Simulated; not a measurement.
## BaCa2MgSi2O8, one structure, two calculations

Cell: a Materials Project structure (computed, not necessarily an observed phase), taken as it stands.

Space group P-3m1 (No. 164); a = 5.4981, c = 6.8558 Å, γ = 120.00°.

```csv
site,Wyckoff,site symmetry,x,y,z
Ba,1a,-3m.,0.0000,0.0000,0.0000
Ca,2d,3m.,0.3333,0.6667,0.6591
Mg,1b,-3m.,0.0000,0.0000,0.5000
Si,2d,3m.,0.3333,0.6667,0.2239
O7,6i,.m.,0.1753,0.8247,0.3232
O13,2d,3m.,0.3333,0.6667,0.9872
```

One atom of each set is listed.

First run. Method: Kohn–Sham DFT, PBE, plane waves and PAW, scalar-relativistic, 420 eV cutoff, Γ-centred 5×5×4 k-points, Fermi–Dirac smearing 0.02 eV.

| site | V_zz (10²¹ V/m²) | η |
| --- | --- | --- |
| Ba | -14.10 | 0.00 |
| Ca | -3.09 | 0.00 |
| Si | -2.39 | 0.00 |
| O7 | 4.01 | 0.33 |
| O13 | 4.83 | 0.00 |

Second run. The same atoms and settings, except that the functional is r2SCAN and the cutoff is 500 eV.

Q: Given the first result, estimate the second.

A: 

```json
{"site": "Ba", "V_zz": "-15.02", "η": "0.00", "change of V_zz": "-0.92"}
{"site": "Ca", "V_zz": "-3.20", "η": "0.00", "change of V_zz": "-0.11"}
{"site": "Si", "V_zz": "-2.41", "η": "0.00", "change of V_zz": "-0.02"}
{"site": "O7", "V_zz": "4.04", "η": "0.37", "change of V_zz": "+0.03"}
{"site": "O13", "V_zz": "4.76", "η": "0.00", "change of V_zz": "-0.07"}
```

The largest change of V_zz is on Ba, from -14.10 to -15.02. In per cent, |V_zz| changes by +7 on Ba, +3 on Ca, +1 on Si, -2 to +1 on O (all sites that start above 0.5). Sites with |V_zz| of 0.02 or less aren't listed.

Without spin–orbit coupling (the program notes it for Ba) the gradients can shift by some per cent, and by up to a factor of two, as the program warns.
For the second run: At this cell the principal stresses reach 5 GPa in size with r2SCAN, which can matter for small gradients. The largest force is 0.4 eV/Å, so the atoms aren't at the calculated equilibrium and relaxing them would move these values.

Time and hardware: of two timed runs behind this (inputs of 14 atoms), the shorter took 13 s of wall time and the longer 28 s, on one thread of Intel Xeon 6975P-C (Granite Rapids). Launch command: `dft run input.yaml --threads 1 --pin off --max-ram 2560MiB --backend cpu --events-out ev --progress --plain --runs-dir out`. The hosts were shared with other jobs. The program was a development build.
